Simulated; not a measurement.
**How Na2Te (Fm-3m) stiffens under pressure**

```xyz
3
Lattice="0.0000 3.6227 3.6227 3.6227 0.0000 3.6227 3.6227 3.6227 0.0000" Properties=species:S:1:pos:R:3 pbc="T T T"
Na    1.8113    1.8113    1.8113
Na    5.4340    5.4340    5.4340
Te    0.0000    0.0000    0.0000
```

This is the zero-pressure cell. At each pressure cell and atoms are relaxed in this structure, and the constants are slopes of the stress at strains of ±0.005 with relaxed ions (the coefficients that govern stability under load). Level: PBEsol, PAW on the program's default frozen-core files (fitted under PBE), scalar-relativistic; k mesh 6×6×6, strains of ±0.005, fixed occupations, cutoff 420 eV. P is the pressure of the relaxed cell, less that of this one.

```tsv
P (GPa)	V/V₀	C11 (GPa)	C12 (GPa)	C44 (GPa)
0.00	1.0000	34.4	13.2	12.0
1.02	0.9555	38.6	17.5	12.6
1.98	0.9212	42.3	21.5	13.0
3.99	0.8657	49.7	29.6	13.2
6.98	?	?	?	?
9.97	0.7612	69.4	52.7	11.3
14.94	0.7065	84.2	71.2	8.3
```

Task: Does the bulk modulus from the constants agree with the pressure-volume curve?

Result: A third-order Birch-Murnaghan fit to the volumes shown (F against f, f = [(V₀/V)^(2/3) − 1]/2) gives B₀ = 20.3 GPa and B′ = 4.3. Its −V dP/dV stands beside (C11 + 2C12)/3:

```csv
P (GPa),from P(V),from the constants
0.00,20.3,20.3
1.02,24.5,24.5
1.98,28.5,28.5
3.99,36.3,36.3
9.97,58.3,58.3
14.94,75.7,75.6
```

Task: What are the pressure derivatives at zero pressure?

Result: Slopes at V₀ of quadratic fits in −ln(V/V₀) through the first four rows shown, divided by B₀: dC11/dP = 4.2, dC12/dP = 4.2, dC44/dP = 0.9. The mean slopes up to 2.0 GPa are 4.0, 4.2, 0.5; curvature and scatter of the constants part the two. The combination (dC11/dP + 2 dC12/dP)/3 = 4.2 stands against B′.

Task: Fill the row at 6.98 GPa.

Result: Cubic fits in −ln(V/V₀) through all rows shown give C11 = 59.8, C12 = 41.3, C44 = 12.6 GPa. Computed: V/V₀ = 0.8057, C11 (GPa) = 59.8, C12 (GPa) = 41.3, C44 (GPa) = 12.6.

Task: Does a shear stiffness soften?

Result: C44 goes from 12.0 to 8.3 GPa, through a maximum of 13.2 near 4 GPa; (C11 − C12)/2 goes from 10.6 to 6.5 GPa. C44 and (C11 − C12)/2 soften under pressure, though the lattice stays mechanically stable over this range.

Limits of these numbers: no other phase was computed; many crystals of this kind change structure within this range, and rows or crossings beyond such a change describe a metastable lattice; frozen-core PAW files fitted under PBE, their cores solved anew for the functional of the run; phonons weren't checked at these pressures.

Wall times with 3 atoms in the input: PBEsol relaxation (7 runs), 7.3 to 16 s each; PBEsol elastic-constant run (7 runs), 32 to 41 s each. They ran on one thread of Arm Neoverse V1. Launch command: `dft run input.yaml --threads 1 --pin off --max-ram 3072MiB --backend cpu --events-out ev --progress --plain --runs-dir out`. This isn't a like-for-like benchmark. The hosts were shared, and the program was a development build.
